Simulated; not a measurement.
The following input was run with an electronic-structure code.

```yaml
crystal:
  lattice:
    - [-2.511917989, 2.511917989, 4.6256957826]
    - [2.511917989, -2.511917989, 4.6256957826]
    - [2.511917989, 2.511917989, -4.6256957826]
  atoms:
    - { symbol: Na, position: [0.75, 0.25, 0.5] }
    - { symbol: Na, position: [0.25, 0.75, 0.5] }
    - { symbol: Na, position: [0.5, 0.5, 0.0] }
    - { symbol: Hg, position: [0.0, 0.0, 0.0] }
basis:
  ecutwfc: 500
kpoints:
  mp_grid: { grid: [12, 12, 12] }
  band_path:
    path:
      - [[0.0, 0.0, 0.0], [0.0, 0.0, 0.5], [0.25, 0.25, 0.25], [0.0, 0.5, 0.0], [0.0, 0.0, 0.0], [0.5, 0.5, -0.5], [0.32372195, 0.67627805, -0.32372195]]
      - [[-0.32372195, 0.32372195, 0.32372195], [0.0, 0.0, 0.0]]
      - [[0.0, 0.0, 0.5], [-0.14744389, 0.14744389, 0.5]]
      - [[0.5, 0.5, -0.14744389], [0.5, 0.5, -0.5]]
    npoints: 14
hamiltonian:
  xc: r2scan
scf:
  occupations: { method: gaussian, width: 0.1 }
output:
  forces: true
  stress: true
  eigenvalues: true
  populations: true
  dos: { projected: true, de: 0.02, nscf_kmesh: { grid: [18, 18, 18] } }
  bader: true
```

It can be run as
```bash
dft run input.yaml --threads 1 --pin off --backend cpu --events-out ev --progress --plain --runs-dir out  # memory cap (--max-ram) not shown
```

Computed with DFT r2SCAN, scalar-relativistic, plane waves, PAW.

Part of what the program printed, abridged (final results; tables in files aren't shown):

```
SCF 1 converged in 8 iterations: F = -18294.177948 eV  dr2 = 2.24e-8
SCF converged after 8 iterations
Free energy (F): -18294.177948 eV
Harris-Foulkes:  -18294.177948 eV  (|F-HF|=2.94e-8)
Internal energy: -18294.170271 eV  (E = F + TS)
E sigma→0 (E₀):  -18294.174109 eV
Entropy (-TS):   -0.007677 eV (-1.919 meV/atom)
Fermi energy:    4.975682 eV
--- Per-component energies (eV) ---
  E_band       = -1276.961035
  E_kinetic    = 965.035457
  E_local      = -7475.554237  (includes V_loc(G=0)·N_el)
  E_nonlocal   = 420.519036
  E_hartree    = 2925.443426
  E_xc         = -316.537948
  E_vxc        = -454.033655  (∫ρ·V_xc dr)
  E_paw        = -10774.320772  (= ΣΔE_a)
  E_vpaw       = -619.448067  (= ΣTr[D̂ρ^β])
  E_aug_tail   = 0.000377  (compensation charges beyond the density's cutoff)
  E_vtau       = 35.635063  (kinetic-family band-sum trace: ∫τ·v_τ [+ j·A + Jᵃ·Aᵃ] dr)
  E_ewald      = -4038.527881
  E_core_change = -0.227730  (= ΣΔE_core)
  E_smearing   = -0.007677  (= −TS)
--- Forces (eV/Å), atoms counted from 1 ---
  atom   1  Na     0.00000000     0.00000000     0.00000000
  atom   2  Na     0.00000000     0.00000000     0.00000000
  atom   3  Na     0.00000000     0.00000000     0.00000000
  atom   4  Hg     0.00000000     0.00000000     0.00000000
--- Stress (GPa, compression-positive) ---
       -0.592848       0.000000       0.000000
        0.000000      -0.592848       0.000000
        0.000000       0.000000      -0.648106
  P = ⅓ Tr σ = -0.6113 GPa (-6.113 kbar)
--- Band table (eV; the first three rows and the last of 163) ---
  k-point 0: bands = ["-112.6092", "-60.4107", "-60.4107", "-60.4095", "-50.5290", "-50.3647", "-50.3623", "-20.9685", "-20.9346", "-20.9346", "-20.7976", "-20.7976", "-20.7718", "-20.7701", "-20.7682", "-20.7682", "-2.3798", "-2.3546", "-2.3546", "-2.3458", "-2.3277", "-1.0042", "6.4818", "6.7412", "7.2119", "7.2119", "8.3740", "9.2096", "9.2096"]
  k-point 1: bands = ["-112.6092", "-60.4107", "-60.4107", "-60.4095", "-50.5290", "-50.3647", "-50.3624", "-20.9685", "-20.9349", "-20.9346", "-20.7976", "-20.7955", "-20.7717", "-20.7705", "-20.7702", "-20.7680", "-2.3734", "-2.3569", "-2.3543", "-2.3427", "-2.3303", "-0.9306", "5.9451", "6.6194", "6.8824", "7.7025", "8.0955", "8.9488", "9.8496"]
  k-point 2: bands = ["-112.6092", "-60.4107", "-60.4107", "-60.4095", "-50.5290", "-50.3644", "-50.3626", "-20.9686", "-20.9355", "-20.9347", "-20.7977", "-20.7898", "-20.7767", "-20.7717", "-20.7703", "-20.7675", "-2.3630", "-2.3559", "-2.3532", "-2.3392", "-2.3340", "-0.7154", "5.2315", "6.2455", "6.2726", "8.0544", "8.1762", "8.4419", "9.9303"]
  k-point 162: bands = ["-112.6092", "-60.4107", "-60.4107", "-60.4095", "-50.5290", "-50.3648", "-50.3623", "-20.9654", "-20.9365", "-20.9365", "-20.7950", "-20.7950", "-20.7776", "-20.7691", "-20.7691", "-20.7683", "-2.3911", "-2.3571", "-2.3348", "-2.3348", "-2.3222", "-0.1321", "2.6622", "6.0997", "6.0997", "6.6377", "8.6978", "12.7444", "13.1124"]
--- Löwdin populations: 4 sites ---
  site symbol q [e]
     0     Na      8.9505
     1     Na      8.9505
     2     Na      8.9100
     3     Hg     19.6940
  spilling = 0.010534 (of n_electrons = 47.000000)
--- Bader charges: 4 sites ---
  site symbol charge [e]  shift [e]
     0     Na      0.6857     0.0000
     1     Na      0.6857     0.0000
     2     Na      0.6398     0.0000
     3     Hg     -2.0112     0.0000
  estimated error of the sums over rays = 1.1e-4 e
```

Self-consistency was reached.

Spin–orbit coupling is left out, which can shift energies with elements as heavy as these.

The r2SCAN single point behind this (4 atoms in its input) needed 79 s of wall time on one thread (processor not recorded). The program was a development build.
